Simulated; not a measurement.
**GaSe under changes of volume**

One of the cells (26.845 Å³/atom); the others are scaled copies at fixed shape and fractional positions:

```
Se Ga
1.0
     1.88709    1.08951    8.70470
    -1.88709    1.08951    8.70470
     0.00000   -2.17902    8.70470
Se Ga
2 2
Direct
  0.57597 0.57597 0.57597
  0.75767 0.75767 0.75767
  0.95354 0.95354 0.95354
  0.04681 0.04681 0.04681
```

Measurements of this composition are mostly on another form, of space group No. 187.

* Program: an electronic-structure code
* Functional: PBEsol
* Potentials or basis: all-electron LAPW, scalar-relativistic
* Cutoff: 301 eV (chosen from the basis error)
* Basis error allowed: 0.002 eV/atom
* k mesh: 8 × 8 × 8
* Occupations: fermi-dirac, width 0.05 eV
* Spin: no spin polarisation

```tsv
volume (Å³/atom)	energy over the lowest point (meV/atom)	pressure (GPa)	gap on the mesh (eV)	largest force (eV/Å)
25.235	11.96	3.1	1.54	0.574
25.772	3.83	1.8	1.44	0.386
26.308	0.00	0.5	1.35	0.212
26.845	?	?	?	?
27.382	3.50	-1.5	1.18	0.106
27.919	10.05	-2.4	1.11	0.245
28.456	19.35	-3.2	1.04	0.373
```

What does the run at 26.845 Å³/atom give?

Energy over the lowest point 0.03 meV/atom; pressure -0.5 GPa; gap on the mesh 1.26 eV; largest force 0.051 eV/Å.

Worked out: A Birch-Murnaghan fit of order 3 (a polynomial in V^(-2/3)) to the other rows has its minimum at 26.57 Å³/atom with B0 = V·E''(V) = 54 GPa and B' = 4.6 at fixed shape and positions, which overstates the stiffness. It gives 0.03 meV/atom at 26.845 Å³/atom, against the run's 0.03, and -dE/dV = -0.5 GPa, against -0.5. A straight line through the other rows of the gap, of slope -4.16 eV per unit of ln V (its deformation potential), gives 1.27 eV, against the run's 1.26.

Energies are extrapolated to zero smearing.

A mesh can miss the band edges. Spin-orbit coupling on Ga, Se is left out.

Timing: 7 timed runs behind this (PBEsol single point; inputs of 4 atoms) needed 45 to 54 s of wall time each (median 47 s), on 2 threads of Intel Xeon 6975P-C (Granite Rapids). Launch command: `dft run input.yaml --threads 2 --pin off --max-ram 6144MiB --backend cpu --events-out ev --progress --plain --runs-dir out`. The hosts were shared with other jobs. The program was a development build.
